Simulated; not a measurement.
**SiO2: properties at the relaxed cell**

An exercise on one series of results from a longer session: the logs are not shown, and one member is left open.

Program: an electronic-structure code. Level of theory: DFT PBE, scalar-relativistic, plane waves, PAW. These are calculated values, not measurements.

1 further run of the same task is left out (set aside as unsound or not needed).

**The system as given**

Symmetry: C222_1, No. 20, orthorhombic system. The conventional cell has a = 5.047 Å, b = 8.898 Å, c = 8.404 Å, α = 90.00°, β = 90.00°, γ = 90.00°. Si (site symmetry 1) is surrounded by 4 O at 1.62 to 1.63 Å. O (site symmetry 1) is surrounded by 2 Si at 1.63 Å. O (site symmetry 2) has 2 Si at 1.63 Å as nearest neighbours. Around O (site symmetry 2) lie 2 Si at 1.62 Å.

Structure file:

```cif
data_structure
_symmetry_space_group_name_H-M 'P 1'
_symmetry_Int_Tables_number 1
_cell_length_a 5.0471
_cell_length_b 8.4041
_cell_length_c 5.1150
_cell_angle_alpha 90.000
_cell_angle_beta 119.565
_cell_angle_gamma 90.000
_cell_volume 188.71
loop_
_atom_site_label
_atom_site_type_symbol
_atom_site_fract_x
_atom_site_fract_y
_atom_site_fract_z
_atom_site_occupancy
Si1 Si 0.59370 0.93855 0.32892 1
Si2 Si 0.40630 0.43855 0.67108 1
Si3 Si 0.26458 0.06395 0.67074 1
Si4 Si 0.73542 0.56395 0.32926 1
O1 O 0.90389 0.04064 0.43480 1
O2 O 0.09611 0.54064 0.56520 1
O3 O 0.33563 0.00117 0.99977 1
O4 O 0.53113 0.46194 0.43524 1
O5 O 0.34314 0.25125 0.68639 1
O6 O 0.66437 0.50117 0.00023 1
O7 O 0.46887 0.96194 0.56476 1
O8 O 0.65686 0.75125 0.31361 1
```

It goes back to an entry of the Materials Project, which need not be the stable form.

This cell was relaxed beforehand with the same method: volume 15.73 Å³/atom, gap on the mesh 5.51 eV.

The first run:

Input file input.yaml:

```yaml
crystal:
  lattice:
    - [4.996020117, 0.0, -0.0233034455]
    - [0.0, 8.3192346363, 0.0]
    - [-2.4777196752, 0.0, 4.4156578838]
  atoms:
    - { symbol: Si, position: [0.593697601, 0.9385540508, 0.3289207584] }
    - { symbol: Si, position: [0.406302399, 0.4385540508, 0.6710792416] }
    - { symbol: Si, position: [0.2645806576, 0.0639486973, 0.6707369326] }
    - { symbol: Si, position: [0.7354193424, 0.5639486973, 0.3292630674] }
    - { symbol: O, position: [0.9038879489, 0.0406412265, 0.4347997895] }
    - { symbol: O, position: [0.0961120511, 0.5406412265, 0.5652002105] }
    - { symbol: O, position: [0.3356297681, 0.0011657623, -0.0002302628] }
    - { symbol: O, position: [0.5311258456, 0.4619388589, 0.4352411189] }
    - { symbol: O, position: [0.3431447207, 0.2512524042, 0.686392002] }
    - { symbol: O, position: [0.6643702319, 0.5011657623, 1.0002302628] }
    - { symbol: O, position: [0.4688741544, 0.9619388589, 0.5647588811] }
    - { symbol: O, position: [0.6568552793, 0.7512524042, 0.313607998] }
basis:
  ecutwfc: 420
kpoints:
  mp_grid: { grid: [6, 4, 6] }
hamiltonian:
  xc: pbe
scf:
  occupations: { method: gaussian, width: 0.02 }
output:
  forces: true
  stress: true
  eigenvalues: true
relax:
  adjacent_minimum: "off"
  f_tol: 0.01
  max_steps: 30
  cell: { stress_tol: 0.1, fix: [volume] }
```

Launch:

```sh
> dft run input.yaml --threads 8 --pin off --max-ram 22528MiB --backend cpu --events-out ev --progress --plain --runs-dir out
```

Among the steps run: The cell scaled to 0.97 of its volume; Point at V/V0 = 1.03; Point at V/V0 = 0.94; Point at V/V0 = 1.06; The cell scaled to 0.91 of its volume; Volume × 1.10; The cell scaled to 0.88 of its volume.

One table of the session follows, with a row left open; its other results are not shown here.

It belongs to the step «Energy against volume». 

| volume (Å³/atom) | energy above the lowest point (meV/atom) | pressure (GPa) | gap on the mesh (eV) |
| --- | --- | --- | --- |
| 13.839 | 15.7 | 3.03 | 5.74 |
| 14.310 | 8.3 | 2.07 | 5.69 |
| 14.782 | 3.4 | 1.27 | 5.64 |
| 15.254 | 0.8 | 0.59 | 5.58 |
| 15.726 | 0.0 | -0.03 | 5.51 |
| 16.198 | ? | ? | ? |
| 16.669 | 3.1 | -1.11 | 5.38 |
| 17.298 | 9.0 | -2.11 | 5.34 |

Estimate the missing values for volume (Å³/atom) = 16.198.

Worked estimate for «energy above the lowest point (meV/atom)». A straight line through the neighbours (15.726, 0.0) and (16.669, 3.1) gives 0.0 + (3.1 − 0.0) × (16.198 − 15.726) / (16.669 − 15.726) = 1.6; a parabola fitted to 4 rows on both sides gives 0.7.

The run gave: energy above the lowest point (meV/atom): 0.9; pressure (GPa): -0.60; gap on the mesh (eV): 5.46. In «energy above the lowest point (meV/atom)» the line misses by +0.7 and the parabola by -0.2.

Wall times with 12 atoms in the input, where recorded: PBE fixed-volume relaxation (7 runs), 28 to 75 s each; PBE cell relaxation, 1.9 min. They ran on 8 threads (processor not recorded). The times give a sense of scale, and aren't a controlled comparison. The program was a development build.
